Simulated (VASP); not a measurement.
Runs of VASP 6.6.1 on Mo2N. It takes space group R-3m (No. 166, trigonal). Conventional cell: a = 2.882 Å, b = 2.882 Å, c = 15.006 Å, α = 90.00°, β = 90.00°, γ = 120.00°. Around Mo (site symmetry 3m) lie 3 N at 2.15 Å. N (site symmetry -3m) is surrounded by 6 Mo at 2.15 Å. The cell comes from a database or a generator and needn't be the stable form of this composition.

| task | spin | cell | cutoff (eV) | other keys | pressure (GPa) | relaxed volume (Å³/atom) | largest force (eV/Å) |
| --- | --- | --- | --- | --- | --- | --- | --- |
| band structure | off | as given | 520 | - | -6.5 | - | 0.23 |
| relaxation of cell and atoms | SOC, no magnetisation | relaxed | 600 | - | 0.1 | 11.76 | 0.01 |
| band structure | SOC, no magnetisation | as given | 520 | - | (a) | - | 0.23 |
| band structure | off | as given | 520 | several, not listed | -6.5 | - | 0.23 |
| relaxation of cell and atoms | off | relaxed | 600 | - | 0.1 | 11.75 | 0.01 |

Alike in all rows: level PBEsol; potentials or basis VASP PAW PBE potentials, release 64 (Mo_sv, N); k mesh 8 × 8 × 8; smearing fermi-dirac 0.05 eV.

Task: Fill in the values left out.

Result: (a) -6.4.

Caveats: the PAW data sets were made with another functional, which shifts forces and pressure a little.

Wall times with 3 atoms in the input: PBEsol band structure (2 runs), 2 to 2.7 min each; PBEsol cell relaxation, 5.1 min; PBEsol band structure with spin-orbit coupling, 13 min; PBEsol cell relaxation with spin-orbit coupling, 34 min. They ran on one MPI rank of Intel Xeon 6975P-C (Granite Rapids). This isn't a like-for-like benchmark. The hosts were shared, so the times are rough.
